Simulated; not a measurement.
# Bands of HgPd

```
Hg Pd
1.0
     3.02995    0.00000    0.00000
     0.00000    3.02995    0.00000
     0.00000    0.00000    3.69200
Hg Pd
1 1
Direct
  0.00000 0.00000 0.00000
  0.50000 0.50000 0.50000
```

Atoms are numbered in the order listed.

Conventional cell: a = 3.030 Å, b = 3.030 Å, c = 3.692 Å, α = 90.00°, β = 90.00°, γ = 90.00°. Hg (atom 1) has 8 Pd at 2.83 Å and 4 Hg at 3.03 Å as nearest neighbours. Pd (atom 2) is surrounded by 8 Hg at 2.83 Å and 4 Pd at 3.03 Å.

The cell comes from COD entry 1537801, which wasn't checked; take it as a given geometry.

Spin polarisation is left out, and whether a magnetic state lies lower isn't shown here.

Spin–orbit coupling is left out, though it moves levels of the heavy atoms by tenths of an eV or more.

Method: DFT, PBE, all-electron LAPW, scalar-relativistic.

Sampling and basis: a Γ-centred 11×11×9 k mesh, Fermi–Dirac smearing of 0.05 eV, basis error target 0.5 meV/atom, no spin polarisation.

Points in fractions of the reciprocal vectors of this cell: Γ (0, 0, 0), X (0, 0.5, 0), M (0.5, 0.5, 0), Z (0, 0, 0.5), R (0, 0.5, 0.5), A (0.5, 0.5, 0.5). The path joins them by straight lines in the order Γ–X–M–Γ–Z–R–A–Z–X; legs that retrace an earlier one aren't tabulated. Energies are in eV from the Fermi level.

Is there a gap?

none: bands cross the Fermi level, a metal.

List the levels between -20 and 7.5 eV at the symmetry points.


Γ: -9.74, -8.62, -8.32, -7.04 (×2), -6.55, -3.39, -2.77, -1.55 (×2), -1.42, 2.70
X: -8.25, -7.66, -7.49, -7.13, -6.70, -4.96, -3.67, -3.52, -3.51, -2.51, -2.02, 0.18
M: -8.73, -8.08 (×2), -7.86, -5.81, -3.79, -1.82, -1.70 (×2), -0.89, -0.09 (×2), 3.18, 6.34
Z: -8.62, -8.39, -6.92 (×2), -6.46, -5.84, -5.47, -3.84, -2.44 (×2), -1.88, -1.61
R: -8.52, -8.46, -7.40, -7.14, -6.62, -4.54, -3.04, -1.73, -1.53, -1.49, -1.41, -0.86, 1.98, 4.49
A: -8.29, -7.84 (×2), -6.43, -5.80, -4.38, -4.11 (×2), -1.72, -0.88, 1.58, 5.44 (×2), 6.44 (×2), 6.92, 7.45

The run behind this (2 atoms in its input) needed 94 s on one thread (processor not recorded). Command: `dft run input.yaml --threads 1 --pin off --max-ram 2048MiB --backend cpu --events-out ev --progress --plain --runs-dir out`. The program was a development build.
